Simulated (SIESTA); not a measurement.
TiPd under changes of volume

One of the cells (16.400 Å³/atom); the others are scaled copies at fixed shape and fractional positions:

```
Pd Ti
1.0
     3.20106    0.00000    0.00000
     0.00000    3.20106    0.00000
     0.00000    0.00000    3.20106
Pd Ti
1 1
Cartesian
  0.0000 0.0000 0.0000
  1.6005 1.6005 1.6005
```

| Property | Result |
| --- | --- |
| Program | SIESTA 5.4.2 |
| Functional | PBEsol |
| Potentials or basis | PseudoDojo 0.4 standard (PBEsol files) |
| Basis | DZP (energy shift 0.003 Ry; two zetas on semicore shells) |
| Grid cutoff | 800 Ry |
| Energy shift | 0.003 Ry |
| k mesh | 8 × 8 × 8 |
| Occupations | fermi-dirac, width 0.05 eV |
| Spin | no spin polarisation |

| volume (Å³/atom) | energy over the lowest point (meV/atom) | pressure (GPa) |
| --- | --- | --- |
| 15.114 | 2.85 | 3.4 |
| 15.436 | 0.00 | -0.4 |
| 15.757 | 4.16 | -3.8 |
| 16.400 | 31.47 | -9.5 |
| 16.722 | ? | ? |
| 17.043 | 78.77 | -13.9 |

Q: What does the run at 16.722 Å³/atom give?

A: Energy over the lowest point 52.91 meV/atom; pressure -11.8 GPa.

Worked out: A Birch-Murnaghan fit of order 3 (a polynomial in V^(-2/3)) to the other rows has its minimum at 15.40 Å³/atom with B0 = V·E''(V) = 176 GPa and B' = 4.9. It gives 52.93 meV/atom at 16.722 Å³/atom, against the run's 52.91, and -dE/dV = -11.8 GPa, against -11.8.

Energies are extrapolated to zero smearing.

Caveats: the basis of atomic orbitals isn't converged, which shifts pressures, moduli and gaps.

Run times: 6 timed runs behind this (PBEsol single point; inputs of 2 atoms) took 77 to 95 s of wall time each (median 86 s), on one thread of Arm Neoverse V1. Launch command of the longest: `siesta TiPd.fdf > TiPd.out 2>&1`. The hosts were shared with other jobs.
